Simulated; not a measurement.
Input file:

```yaml
crystal:
  lattice:
    - [3.637747908, 0.0, 0.0]
    - [0.0, 3.87104553, 0.0]
    - [0.0, 0.0, 9.044058207]
  atoms:
    - { symbol: Ti, position: [0.0, 0.5, 0.1056647955], spin: 0.78 }
    - { symbol: Ti, position: [0.5, 0.0, 0.8943352045], spin: 0.78 }
    - { symbol: Br, position: [0.5, 0.5, 0.3160463216] }
    - { symbol: Br, position: [0.0, 0.0, 0.6839536784] }
    - { symbol: O, position: [0.5, 0.5, 0.9547921352] }
    - { symbol: O, position: [0.0, 0.0, 0.0452078648] }
basis:
  ecutwfc: 420
kpoints:
  mp_grid: { grid: [8, 8, 4] }
hamiltonian:
  xc: pbe
  dispersion: d3bj
  hubbard: { sites: [{ species: Ti, l: d, u_eff: 4.0 }] }
scf:
  occupations: { method: gaussian, width: 0.02 }
output:
  forces: true
  stress: true
  eigenvalues: true
  populations: true
magnetization:
  spin_polarized: true
relax:
  adjacent_minimum: "off"
  f_tol: 0.01
  max_steps: 30
  cell: { stress_tol: 0.1, fix: [volume] }
```

Command:
```bash
dft run input.yaml --threads 2 --pin off --max-ram 5120MiB --backend cpu --events-out ev --progress --plain --runs-dir out
```

Level of theory: DFT PBE+U+D3(BJ), scalar-relativistic, plane waves, PAW.

From the run's log, abridged:

```
Ti: projections on atomic orbitals take those of the free atom [Ne] 3s2 3p6 3d2 4s2, of charge +0.00 (hamiltonian.pseudopotentials.projection_atoms); the dataset's partial waves leave at most 4.1e-7 of an orbital's norm unspanned inside its sphere
Br: projections on atomic orbitals take those of the free atom [Ar 3d10] 4s2 4p5, of charge +0.00 (hamiltonian.pseudopotentials.projection_atoms); the dataset's partial waves leave at most 2.8e-6 of an orbital's norm unspanned inside its sphere
O: projections on atomic orbitals take those of the free atom [He] 2s2 2p4, of charge +0.00 (hamiltonian.pseudopotentials.projection_atoms); the dataset's partial waves leave at most 1.9e-8 of an orbital's norm unspanned inside its sphere
Pseudopotentials: kind: paw
Pseudopotential: Ti, paw, valence charge 12, recommended cutoff 420 eV (normal)
Pseudopotential: Br, paw, valence charge 7, recommended cutoff 420 eV (normal)
Pseudopotential: O, paw, valence charge 6, recommended cutoff 420 eV (normal)
Functional definition: PBE
Crystal: 6 atoms, lattice volume = 127.357 Å³
Basis set: ecut = 420 eV, 2499 PW (Γ), exchange–correlation on 50×54×128 points (8 copies of the dense FFT grid, shifted against one another)
Bands: 32, of which v1, the nominal top of the filled ones, is band 25 counted from 1 (24 counted from 0)
Symmetry: 8 space group operations
Space group: Pmmn (ITA 59), of the structure as read, at distance tolerance 5.0e-5 Å
Magnetic group: BNS 59.405 (UNI 503), of the structure as read, at distance tolerance 5.0e-5 Å
k-points: 75 of 256
Initial density: superposition of atomic densities (chi_scale 0.1, normalization cell, long waves kept (reshape's long-wave potential 0.11 eV rms))
Starting moments: Σ|m| = 1.56 μB on 2 of 6 sites
Initial wavefunctions: pseudopotential atomic-orbital guess
Functional: x = pbe(κ = 0.804, μ = 0.21951497), c = pbe(β = 0.06672455)
SCF iter   1: F=—  HF=-11702.456384 eV  |F-HF|=—  |Δ(HF+E_count)|=         —  Δρ=2.70e-2 (↑2.70e-2 ↓1.63e-2) dr2=1.67e0  dr2_m=2.69e-1  M=2.000 μB ∫|m|=2.409 μB  β_m=1.00  ethr=3.10e-3  ⟨swp⟩=6.6  Hψ=21357  notcnv=0
spin=Collinear: Kerker preconditioning applied to the charge; magnetization (m = ρ↑ − ρ↓) channel mixes plain (no charge-response kernel on spin).
SCF iter   2: F=—  HF=-11703.038369 eV  |F-HF|=—  |Δ(HF+E_count)|=   5.82e-1  Δρ=2.36e-2 (↑2.36e-2 ↓1.15e-2) dr2=1.21e0  dr2_m=8.88e-2  M=2.000 μB ∫|m|=2.528 μB  β_m=1.00  ethr=3.10e-3  ⟨swp⟩=2.0  Hψ=6704  notcnv=0  defer=297
SCF iter   3: F=—  HF=-11703.707590 eV  |F-HF|=—  |Δ(HF+E_count)|=   6.69e-1  Δρ=1.08e-2 (↑1.08e-2 ↓4.62e-3) dr2=2.51e-1  dr2_m=2.17e-2  M=2.000 μB ∫|m|=2.427 μB  β_m=0.30  ethr=2.43e-3  ⟨swp⟩=2.8  Hψ=9441  notcnv=0  defer=284
SCF iter   4: F=—  HF=-11704.257526 eV  |F-HF|=—  |Δ(HF+E_count)|=   5.50e-1  Δρ=6.13e-3 (↑6.13e-3 ↓3.19e-3) dr2=8.38e-2  dr2_m=1.37e-2  M=2.000 μB ∫|m|=2.380 μB  β_m=0.30  ethr=5.02e-4  ⟨swp⟩=2.5  Hψ=7287  notcnv=0  defer=353
SCF iter   5: F=—  HF=-11704.550537 eV  |F-HF|=—  |Δ(HF+E_count)|=   2.93e-1  Δρ=3.98e-3 (↑2.53e-3 ↓3.98e-3) dr2=2.25e-2  dr2_m=7.97e-3  M=2.000 μB ∫|m|=2.346 μB  β_m=0.30  ethr=1.68e-4  ⟨swp⟩=2.7  Hψ=7878  notcnv=0  defer=355
SCF iter   6: F=—  HF=-11704.707139 eV  |F-HF|=—  |Δ(HF+E_count)|=   1.57e-1  Δρ=2.98e-3 (↑2.11e-3 ↓2.98e-3) dr2=9.76e-3  dr2_m=5.18e-3  M=2.000 μB ∫|m|=2.313 μB  β_m=0.30  ethr=4.50e-5  ⟨swp⟩=2.3  Hψ=7806  notcnv=0  defer=357
SCF iter   7: F=—  HF=-11704.787501 eV  |F-HF|=—  |Δ(HF+E_count)|=   8.04e-2  Δρ=2.19e-3 (↑1.65e-3 ↓2.19e-3) dr2=5.25e-3  dr2_m=3.38e-3  M=2.000 μB ∫|m|=2.289 μB  β_m=0.30  ethr=1.95e-5  ⟨swp⟩=2.4  Hψ=7133  notcnv=0  defer=363
SCF iter   8: F=—  HF=-11704.830645 eV  |F-HF|=—  |Δ(HF+E_count)|=   4.31e-2  Δρ=1.53e-3 (↑1.50e-3 ↓1.53e-3) dr2=2.18e-3  dr2_m=2.37e-3  M=2.000 μB ∫|m|=2.268 μB  β_m=0.30  ethr=1.05e-5  ⟨swp⟩=2.1  Hψ=8035  notcnv=0  defer=366
SCF iter   9: F=—  HF=-11704.851548 eV  |F-HF|=—  |Δ(HF+E_count)|=   2.09e-2  Δρ=1.39e-3 (↑1.39e-3 ↓1.03e-3) dr2=1.01e-3  dr2_m=1.60e-3  M=2.000 μB ∫|m|=2.251 μB  β_m=0.30  ethr=4.36e-6  ⟨swp⟩=2.3  Hψ=7118  notcnv=0  defer=366
SCF iter  10: F=—  HF=-11704.862511 eV  |F-HF|=—  |Δ(HF+E_count)|=   1.10e-2  Δρ=9.76e-4 (↑9.76e-4 ↓9.67e-4) dr2=2.75e-4  dr2_m=1.05e-3  M=2.000 μB ∫|m|=2.238 μB  β_m=0.30  ethr=2.02e-6  ⟨swp⟩=2.5  Hψ=8948  notcnv=0  defer=363
SCF iter  11: F=—  HF=-11704.868224 eV  |F-HF|=—  |Δ(HF+E_count)|=   5.71e-3  Δρ=7.91e-4 (↑7.91e-4 ↓7.89e-4) dr2=1.25e-4  dr2_m=6.99e-4  M=2.000 μB ∫|m|=2.228 μB  β_m=0.30  ethr=5.49e-7  ⟨swp⟩=2.0  Hψ=7440  notcnv=0  defer=363
Mixer restart at iter 11: flushing history
spin-set hold released at iteration 11 (site moments contracting): the magnetisation degrees of freedom join the quasi-Newton model from the next iteration; the mixer history was flushed
SCF iter  12: F=—  HF=-11704.871264 eV  |F-HF|=—  |Δ(HF+E_count)|=   3.04e-3  Δρ=6.94e-4 (↑6.94e-4 ↓6.08e-4) dr2=1.01e-4  dr2_m=4.75e-4  M=2.000 μB ∫|m|=2.219 μB  β_m=0.65  ethr=2.50e-7  ⟨swp⟩=2.0  Hψ=7910  notcnv=0  defer=363
SCF iter  13: F=—  HF=-11704.874903 eV  |F-HF|=—  |Δ(HF+E_count)|=   3.64e-3  Δρ=2.57e-4 (↑1.87e-4 ↓2.57e-4) dr2=5.37e-5  dr2_m=3.95e-5  M=2.000 μB ∫|m|=2.191 μB  β_m=0.82  ethr=2.03e-7  ⟨swp⟩=2.6  Hψ=9217  notcnv=0  defer=364
Mixer restart at iter 13: flushing history
SCF iter  14: F=—  HF=-11702.567175 eV  |F-HF|=—  |Δ(HF+E_count)|=         —  Δρ=2.31e-3 (↑2.31e-3 ↓5.33e-4) dr2=4.16e-3  dr2_m=2.28e-3  M=2.000 μB ∫|m|=2.298 μB  β_m=1.00  ethr=1.07e-7  ⟨swp⟩=3.6  Hψ=12250  notcnv=0  defer=365
Mixer restart at iter 14: flushing history
SCF iter  15: F=—  HF=-11704.876664 eV  |F-HF|=—  |Δ(HF+E_count)|=    2.31e0  Δρ=2.86e-3 (↑2.86e-3 ↓1.13e-3) dr2=1.75e-2  dr2_m=1.11e-3  M=2.000 μB ∫|m|=2.227 μB  β_m=0.82  ethr=1.00e-4  ⟨swp⟩=2.4  Hψ=8080  notcnv=0  defer=371
SCF iter  16: F=—  HF=-11704.877764 eV  |F-HF|=—  |Δ(HF+E_count)|=   1.10e-3  Δρ=2.19e-3 (↑1.60e-3 ↓2.19e-3) dr2=1.41e-2  dr2_m=1.45e-4  M=2.000 μB ∫|m|=2.209 μB  β_m=0.66  ethr=3.50e-5  ⟨swp⟩=3.1  Hψ=9709  notcnv=0  defer=369
SCF iter  17: F=—  HF=-11704.874758 eV  |F-HF|=—  |Δ(HF+E_count)|=   3.01e-3  Δρ=5.76e-4 (↑5.76e-4 ↓2.23e-4) dr2=1.79e-4  dr2_m=1.82e-4  M=2.000 μB ∫|m|=2.203 μB  β_m=0.83  ethr=2.82e-5  ⟨swp⟩=2.1  Hψ=8774  notcnv=0  defer=374
SCF iter  18: F=—  HF=-11704.875000 eV  |F-HF|=—  |Δ(HF+E_count)|=   2.42e-4  Δρ=1.23e-4 (↑6.19e-5 ↓1.23e-4) dr2=1.29e-5  dr2_m=6.63e-6  M=2.000 μB ∫|m|=2.186 μB  β_m=0.90  ethr=3.59e-7  ⟨swp⟩=2.8  Hψ=7912  notcnv=0  defer=371
SCF iter  19: F=—  HF=-11704.875008 eV  |F-HF|=—  |Δ(HF+E_count)|=   8.48e-6  Δρ=3.11e-5 (↑3.11e-5 ↓1.18e-5) dr2=1.82e-6  dr2_m=2.27e-7  M=2.000 μB ∫|m|=2.183 μB  β_m=0.92  ethr=2.57e-8  ⟨swp⟩=2.4  Hψ=8217  notcnv=0  defer=369
SCF iter  20: F=—  HF=-11704.875009 eV  |F-HF|=—  |Δ(HF+E_count)|=         —  Δρ=1.72e-5 (↑1.72e-5 ↓5.33e-6) dr2=4.00e-7  dr2_m=9.15e-8  M=2.000 μB ∫|m|=2.183 μB  β_m=1.00  ethr=3.63e-9  ⟨swp⟩=2.1  Hψ=8081  notcnv=0  defer=369
Mixer restart at iter 20: flushing history
SCF iter  21: F=—  HF=-11702.765669 eV  |F-HF|=—  |Δ(HF+E_count)|=         —  Δρ=1.10e-2 (↑1.10e-2 ↓2.68e-6) dr2=1.09e-1  dr2_m=3.55e-2  M=2.000 μB ∫|m|=2.470 μB  ethr=1.00e-4  ⟨swp⟩=2.2  Hψ=6706  notcnv=0  defer=368
Mixer restart at iter 21: flushing history
   ...
SCF iter   5: F=—  HF=-11704.915254 eV  |F-HF|=—  |Δ(HF+E_count)|=   2.06e-5  Δρ=5.66e-5 (↑5.66e-5 ↓3.59e-5) dr2=6.21e-6  dr2_m=7.30e-7  M=2.000 μB ∫|m|=2.167 μB  β_m=0.84  ethr=6.61e-8  ⟨swp⟩=2.1  Hψ=7664  notcnv=0
SCF iter   6: F=—  HF=-11704.915259 eV  |F-HF|=—  |Δ(HF+E_count)|=   4.46e-6  Δρ=1.99e-5 (↑1.99e-5 ↓9.97e-6) dr2=6.23e-7  dr2_m=1.27e-7  M=2.000 μB ∫|m|=2.167 μB  β_m=0.92  ethr=1.24e-8  ⟨swp⟩=2.5  Hψ=7993  notcnv=0
SCF iter   7: F=-11704.915259 eV  HF=-11704.915259 eV  |F-HF|=1.13e-8  |Δ(HF+E_count)|=   8.13e-7  Δρ=4.10e-6 (↑4.10e-6 ↓2.02e-6) dr2=4.45e-8  dr2_m=4.36e-9  M=2.000 μB ∫|m|=2.167 μB  ethr=1.20e-9  ⟨swp⟩=5.9  Hψ=18577  notcnv=0
SCF 3 converged in 7 iterations: F = -11704.915259 eV  dr2 = 4.45e-8
relax step   3: F+E_penalty+E_count = -11704.91525945 eV  Δ(F+E_penalty+E_count) = -1.179e-2 eV  max|allowed force component| = 2.429e-2 eV/Å  Δτ_max = 0.0178 Å  P = -1.332 GPa  Ω = 127.357 Å³  energy of the carried Pulay correction = -7.977e-17 eV  fix = [volume]  reactions: volume -1.332 GPa (7 SCF iters, dr2 threshold 6.00e-7 eV, accepted)
SCF iter   1: F=—  HF=-11704.915636 eV  |F-HF|=—  |Δ(HF+E_count)|=         —  Δρ=3.39e-4 (↑3.39e-4 ↓1.63e-4) dr2=9.78e-5  dr2_m=2.98e-5  M=2.000 μB ∫|m|=2.166 μB  β_m=0.30  ethr=2.52e-7  ⟨swp⟩=3.0  Hψ=28421  notcnv=0
spin=Collinear: Resta preconditioning applied to the charge; magnetization (m = ρ↑ − ρ↓) channel mixes plain (no charge-response kernel on spin).
SCF iter   2: F=—  HF=-11704.915656 eV  |F-HF|=—  |Δ(HF+E_count)|=   1.96e-5  Δρ=2.33e-4 (↑2.33e-4 ↓9.81e-5) dr2=3.88e-5  dr2_m=1.55e-5  M=2.000 μB ∫|m|=2.166 μB  β_m=0.54  ethr=1.96e-7  ⟨swp⟩=2.1  Hψ=6645  notcnv=0
SCF iter   3: F=—  HF=-11704.915689 eV  |F-HF|=—  |Δ(HF+E_count)|=   3.27e-5  Δρ=6.42e-5 (↑6.42e-5 ↓3.62e-5) dr2=6.06e-6  dr2_m=9.92e-7  M=2.000 μB ∫|m|=2.166 μB  β_m=0.56  ethr=7.77e-8  ⟨swp⟩=2.1  Hψ=7828  notcnv=0
SCF iter   4: F=—  HF=-11704.915691 eV  |F-HF|=—  |Δ(HF+E_count)|=   2.67e-6  Δρ=1.41e-5 (↑1.41e-5 ↓1.18e-5) dr2=6.98e-7  dr2_m=3.47e-8  M=2.000 μB ∫|m|=2.166 μB  β_m=0.66  ethr=1.21e-8  ⟨swp⟩=2.1  Hψ=7356  notcnv=0
SCF iter   5: F=-11704.915692 eV  HF=-11704.915692 eV  |F-HF|=6.05e-8  |Δ(HF+E_count)|=   3.91e-7  Δρ=6.10e-6 (↑6.10e-6 ↓3.52e-6) dr2=9.52e-8  dr2_m=8.99e-9  M=2.000 μB ∫|m|=2.166 μB  ethr=4.40e-10  ⟨swp⟩=5.7  Hψ=18030  notcnv=0
SCF 4 converged in 5 iterations: F = -11704.915692 eV  dr2 = 9.52e-8
relax step   4: F+E_penalty+E_count = -11704.91569180 eV  Δ(F+E_penalty+E_count) = -4.323e-4 eV  max|allowed force component| = 1.145e-2 eV/Å  Δτ_max = 0.0031 Å  P = -1.191 GPa  Ω = 127.357 Å³  fix = [volume]  reactions: volume -1.191 GPa (5 SCF iters, dr2 threshold 2.20e-7 eV, accepted)
SCF iter   1: F=—  HF=-11704.915700 eV  |F-HF|=—  |Δ(HF+E_count)|=         —  Δρ=1.93e-4 (↑1.93e-4 ↓8.87e-5) dr2=3.30e-5  dr2_m=1.17e-5  M=2.000 μB ∫|m|=2.166 μB  β_m=0.30  ethr=6.59e-8  ⟨swp⟩=3.0  Hψ=27287  notcnv=0
spin=Collinear: Resta preconditioning applied to the charge; magnetization (m = ρ↑ − ρ↓) channel mixes plain (no charge-response kernel on spin).
SCF iter   2: F=—  HF=-11704.915707 eV  |F-HF|=—  |Δ(HF+E_count)|=   7.42e-6  Δρ=1.38e-4 (↑1.38e-4 ↓6.11e-5) dr2=1.51e-5  dr2_m=6.12e-6  M=2.000 μB ∫|m|=2.166 μB  β_m=0.63  ethr=6.59e-8  ⟨swp⟩=1.2  Hψ=4832  notcnv=0
SCF iter   3: F=—  HF=-11704.915720 eV  |F-HF|=—  |Δ(HF+E_count)|=   1.32e-5  Δρ=3.38e-5 (↑3.38e-5 ↓2.47e-5) dr2=3.10e-6  dr2_m=1.62e-7  M=2.000 μB ∫|m|=2.166 μB  β_m=0.57  ethr=3.02e-8  ⟨swp⟩=2.3  Hψ=8048  notcnv=0
SCF iter   4: F=—  HF=-11704.915720 eV  |F-HF|=—  |Δ(HF+E_count)|=   2.76e-8  Δρ=1.16e-5 (↑1.16e-5 ↓5.84e-6) dr2=2.06e-7  dr2_m=4.04e-8  M=2.000 μB ∫|m|=2.166 μB  β_m=0.78  ethr=6.19e-9  ⟨swp⟩=2.0  Hψ=7020  notcnv=0
SCF iter   5: F=—  HF=-11704.915721 eV  |F-HF|=—  |Δ(HF+E_count)|=   3.13e-7  Δρ=5.71e-6 (↑5.71e-6 ↓2.92e-6) dr2=4.35e-8  dr2_m=8.78e-9  M=2.000 μB ∫|m|=2.166 μB  β_m=0.88  ethr=4.12e-10  ⟨swp⟩=2.3  Hψ=8387  notcnv=0
SCF iter   6: F=-11704.915721 eV  HF=-11704.915721 eV  |F-HF|=1.25e-9  |Δ(HF+E_count)|=   5.30e-8  Δρ=2.07e-6 (↑2.07e-6 ↓9.69e-7) dr2=5.28e-9  dr2_m=1.03e-9  M=2.000 μB ∫|m|=2.166 μB  ethr=1.64e-11  ⟨swp⟩=3.3  Hψ=19644  notcnv=0
SCF 5 converged in 6 iterations: F = -11704.915721 eV  dr2 = 5.28e-9
relax step   5: F+E_penalty+E_count = -11704.91572069 eV  Δ(F+E_penalty+E_count) = -2.889e-5 eV  max|allowed force component| = 1.042e-2 eV/Å  Δτ_max = 0.0027 Å  P = -1.197 GPa  Ω = 127.357 Å³  energy of the carried Pulay correction = -1.064e-16 eV  fix = [volume]  reactions: volume -1.197 GPa (6 SCF iters, dr2 threshold 8.20e-9 eV, accepted)
SCF iter   1: F=—  HF=-11704.915731 eV  |F-HF|=—  |Δ(HF+E_count)|=         —  Δρ=1.03e-4 (↑1.03e-4 ↓5.25e-5) dr2=1.75e-5  dr2_m=2.96e-6  M=2.000 μB ∫|m|=2.166 μB  β_m=0.30  ethr=3.65e-8  ⟨swp⟩=3.2  Hψ=26811  notcnv=0
spin=Collinear: Resta preconditioning applied to the charge; magnetization (m = ρ↑ − ρ↓) channel mixes plain (no charge-response kernel on spin).
SCF iter   2: F=—  HF=-11704.915734 eV  |F-HF|=—  |Δ(HF+E_count)|=   2.30e-6  Δρ=7.42e-5 (↑7.42e-5 ↓3.70e-5) dr2=7.28e-6  dr2_m=1.61e-6  M=2.000 μB ∫|m|=2.166 μB  β_m=0.60  ethr=3.50e-8  ⟨swp⟩=1.5  Hψ=5105  notcnv=0
SCF iter   3: F=—  HF=-11704.915738 eV  |F-HF|=—  |Δ(HF+E_count)|=   3.86e-6  Δρ=2.60e-5 (↑2.60e-5 ↓1.66e-5) dr2=1.48e-6  dr2_m=1.30e-7  M=2.000 μB ∫|m|=2.166 μB  β_m=0.61  ethr=1.46e-8  ⟨swp⟩=2.3  Hψ=7660  notcnv=0
SCF iter   4: F=—  HF=-11704.915738 eV  |F-HF|=—  |Δ(HF+E_count)|=   4.07e-7  Δρ=1.24e-5 (↑1.24e-5 ↓5.25e-6) dr2=1.65e-7  dr2_m=4.36e-8  M=2.000 μB ∫|m|=2.166 μB  β_m=0.75  ethr=2.96e-9  ⟨swp⟩=2.1  Hψ=7564  notcnv=0
SCF iter   5: F=—  HF=-11704.915738 eV  |F-HF|=—  |Δ(HF+E_count)|=   2.61e-7  Δρ=5.94e-6 (↑5.94e-6 ↓2.39e-6) dr2=3.48e-8  dr2_m=1.17e-8  M=2.000 μB ∫|m|=2.166 μB  β_m=0.88  ethr=3.30e-10  ⟨swp⟩=2.4  Hψ=8357  notcnv=0
SCF iter   6: F=-11704.915738 eV  HF=-11704.915738 eV  |F-HF|=7.75e-10  |Δ(HF+E_count)|=   7.51e-8  Δρ=1.29e-6 (↑1.29e-6 ↓8.52e-7) dr2=3.25e-9  dr2_m=3.10e-10  M=2.000 μB ∫|m|=2.166 μB  ethr=1.36e-11  ⟨swp⟩=3.2  Hψ=19269  notcnv=0
SCF 6 converged in 6 iterations: F = -11704.915738 eV  dr2 = 3.25e-9
relax step   6: F+E_penalty+E_count = -11704.91573834 eV  Δ(F+E_penalty+E_count) = -1.765e-5 eV  max|allowed force component| = 6.620e-3 eV/Å  Δτ_max = 0.0018 Å  P = -1.182 GPa  Ω = 127.357 Å³  energy of the carried Pulay correction = -7.977e-17 eV  fix = [volume]  reactions: volume -1.182 GPa (6 SCF iters, dr2 threshold 6.78e-9 eV, accepted)
Initial wavefunctions: pseudopotential atomic-orbital guess (no wavefunctions were taken with the density)
SCF iter   1: F=—  HF=-11704.916005 eV  |F-HF|=—  |Δ(HF+E_count)|=         —  Δρ=8.56e-5 (↑8.56e-5 ↓7.56e-5) dr2=2.42e-6  dr2_m=1.57e-7  M=2.000 μB ∫|m|=2.166 μB  β_m=0.30  ethr=1.39e-7  ⟨swp⟩=4.1  Hψ=37353  notcnv=0
spin=Collinear: Resta preconditioning applied to the charge; magnetization (m = ρ↑ − ρ↓) channel mixes plain (no charge-response kernel on spin).
SCF iter   2: F=—  HF=-11704.916368 eV  |F-HF|=—  |Δ(HF+E_count)|=   3.63e-4  Δρ=6.03e-5 (↑6.03e-5 ↓5.33e-5) dr2=1.16e-6  dr2_m=7.76e-8  M=2.000 μB ∫|m|=2.166 μB  β_m=0.64  ethr=4.83e-9  ⟨swp⟩=2.2  Hψ=6682  notcnv=0
SCF iter   3: F=—  HF=-11704.916730 eV  |F-HF|=—  |Δ(HF+E_count)|=   3.62e-4  Δρ=3.80e-6 (↑3.80e-6 ↓3.49e-6) dr2=2.89e-8  dr2_m=2.26e-10  M=2.000 μB ∫|m|=2.166 μB  β_m=0.58  ethr=2.33e-9  ⟨swp⟩=2.0  Hψ=7348  notcnv=0
SCF iter   4: F=—  HF=-11704.916730 eV  |F-HF|=—  |Δ(HF+E_count)|=   5.11e-7  Δρ=1.02e-6 (↑1.02e-6 ↓9.79e-7) dr2=2.65e-9  dr2_m=4.91e-11  M=2.000 μB ∫|m|=2.166 μB  β_m=0.63  ethr=5.79e-11  ⟨swp⟩=2.5  Hψ=7373  notcnv=0
SCF iter   5: F=—  HF=-11704.916730 eV  |F-HF|=—  |Δ(HF+E_count)|=   4.66e-9  Δρ=4.14e-7 (↑4.14e-7 ↓3.71e-7) dr2=4.19e-10  dr2_m=1.16e-11  M=2.000 μB ∫|m|=2.166 μB  β_m=0.74  ethr=5.31e-12  ⟨swp⟩=2.4  Hψ=7354  notcnv=0
SCF iter   6: F=-11704.916730 eV  HF=-11704.916730 eV  |F-HF|=1.02e-10  |Δ(HF+E_count)|=   1.38e-9  Δρ=1.07e-7 (↑1.07e-7 ↓9.40e-8) dr2=4.86e-11  dr2_m=1.15e-12  M=2.000 μB ∫|m|=2.166 μB  ethr=1.00e-12  ⟨swp⟩=4.1  Hψ=14930  notcnv=0
SCF 7 converged in 6 iterations: F = -11704.916730 eV  dr2 = 4.86e-11
SCF converged after 6 iterations
Magnetization: 2.0000 μB (26.0000 up, 24.0000 down)
Absolute magnetization: 2.1512 μB (∫|ρ↑−ρ↓|, with the PAW one-centre terms)
Spin contamination: 0.0076 ħ² per cell (⟨S²⟩ above its minimum at these occupations)
Per-site moments (μB) at R_I (Å): [(0.71025350, 0.81972137), (0.71025350, 0.81972137), (-0.00959706, 1.07332712), (-0.00959706, 1.07332712), (-0.01888314, 0.81972137), (-0.01888314, 0.81972137)]
Free energy (F): -11704.916730 eV
Harris-Foulkes:  -11704.916730 eV  (|F-HF|=1.02e-10)
Internal energy: -11704.916730 eV  (E = F + TS)
E sigma→0 (E₀):  -11704.916730 eV
Fermi energy:    5.724907 eV
--- Per-component energies (eV) ---
  E_band       = -593.260071
  E_kinetic    = 1157.806895
  E_local      = -6855.943324  (includes V_loc(G=0)·N_el)
  E_nonlocal   = 251.318038
  E_hartree    = 2962.896399
  E_xc         = -871.508527
  E_vxc        = -639.082870  (∫ρ·V_xc dr)
  E_hubbard    = 4.304112  (on-site DFT+U / exact-exchange correction)
  E_vhub       = -0.511629  (the Hubbard potential's part of the band-sum identity)
  E_paw        = -6902.955251  (= ΣΔE_a)
  E_vpaw       = -432.645212  (= ΣTr[D̂ρ^β])
  E_aug_tail   = 0.005257  (compensation charges beyond the density's cutoff)
  E_ewald      = -1449.383149
  E_disp       = -1.457179  (pairwise vdW)
  E_smearing   =  0.000000  (= −TS)
--- Forces (eV/Å), atoms counted from 1 ---
  atom   1  Ti     0.00000000     0.00000000    -0.00703342
  atom   2  Ti     0.00000000     0.00000000     0.00703342
  atom   3  Br     0.00000000     0.00000000     0.00159859
  atom   4  Br     0.00000000     0.00000000    -0.00159859
  atom   5  O      0.00000000     0.00000000     0.00146915
  atom   6  O      0.00000000     0.00000000    -0.00146915
--- Stress (GPa, compression-positive) ---
       -1.197102       0.000000       0.000000
        0.000000      -1.208170       0.000000
        0.000000       0.000000      -1.100269
  P = ⅓ Tr σ = -1.1685 GPa (-11.685 kbar)
--- Band table (eV; the first three rows and the last of 150) ---
  k-point 0 ↑: bands = ["-53.0215", "-52.9970", "-29.4712", "-29.3917", "-29.1771", "-29.1552", "-29.1110", "-29.0561", "-13.6675", "-12.7525", "-9.2707", "-9.2496", "-0.6819", "-0.0421", "0.4651", "0.4762", "2.0811", "2.2980", "2.3304", "3.0770", "3.3765", "3.5707", "3.6899", "3.7528", "3.8315", "4.1325", "6.8666", "7.7527", "8.3495", "8.3988", "8.5582", "8.5697"]
  k-point 1 ↑: bands = ["-53.0215", "-52.9970", "-29.4712", "-29.3917", "-29.1771", "-29.1552", "-29.1110", "-29.0561", "-13.6675", "-12.7525", "-9.2932", "-9.2263", "-0.7074", "-0.0422", "0.4763", "0.4960", "2.2007", "2.2980", "2.3278", "2.8960", "3.3997", "3.5919", "3.6681", "3.7498", "3.8348", "4.1346", "6.8666", "7.7527", "8.2690", "8.3885", "8.5686", "8.7685"]
  k-point 2 ↑: bands = ["-53.0215", "-52.9970", "-29.4712", "-29.3917", "-29.1771", "-29.1552", "-29.1110", "-29.0560", "-13.6675", "-12.7524", "-9.3055", "-9.2132", "-0.7314", "-0.0422", "0.4763", "0.5251", "2.2981", "2.3252", "2.4851", "2.5596", "3.4275", "3.6053", "3.6418", "3.7470", "3.8378", "4.1367", "6.8666", "7.7527", "8.2328", "8.3793", "8.5779", "8.9143"]
  k-point 74 ↓: bands = ["-52.1256", "-52.1256", "-29.1895", "-29.1895", "-28.1072", "-28.1072", "-27.8536", "-27.8536", "-12.7166", "-12.7166", "-8.7866", "-8.7866", "-0.7622", "-0.7622", "1.2873", "1.2873", "1.4491", "1.4491", "1.6833", "1.6833", "2.7449", "2.7449", "2.9135", "2.9135", "8.0006", "8.0006", "8.5609", "8.5609", "9.2146", "9.2146", "9.6565", "9.6565"]
Occupation matrices written to <dir>
--- Relaxed structure (6 steps of the walk, 6 accepted, 1 SCFs on fresh bases) ---
  F+E_penalty+E_count = -11704.91673034 eV   max|allowed force component| = 7.033e-3 eV/Å   (the final SCF, on the basis selected at the relaxed cell)
  cell:  # Å, volume = 127.3574 Å³
    - [3.59829422, 0.0, 0.0]
    - [0.0, 3.82359093, 0.0]
    - [0.0, 0.0, 9.25669878]
  atoms:
    - { symbol: Ti, position: [0.0, 0.5, 0.10210360] }
    - { symbol: Ti, position: [0.50000000, 0.0, 0.89789639] }
    - { symbol: Br, position: [0.50000000, 0.5, 0.30517391] }
    - { symbol: Br, position: [0.0, 0.0, 0.69482608] }
    - { symbol: O, position: [0.50000000, 0.5, 0.95647361] }
    - { symbol: O, position: [0.0, 0.0, 0.04352638] }
--- Löwdin populations: 6 sites ---
  site symbol q [e]    m [muB]
     0     Ti     10.7483     1.0274
     1     Ti     10.7483     1.0274
     2     Br      7.3114    -0.0128
     3     Br      7.3114    -0.0128
     4      O      6.8312    -0.0236
     5      O      6.8312    -0.0236
  spilling = 0.004363 (of n_electrons = 50.000000)
```

The relaxation met its thresholds.

The run took 2.6 min on 2 threads of Arm Neoverse V2 (shared host), peak memory 1 GiB.

The state reached may not be the lowest one.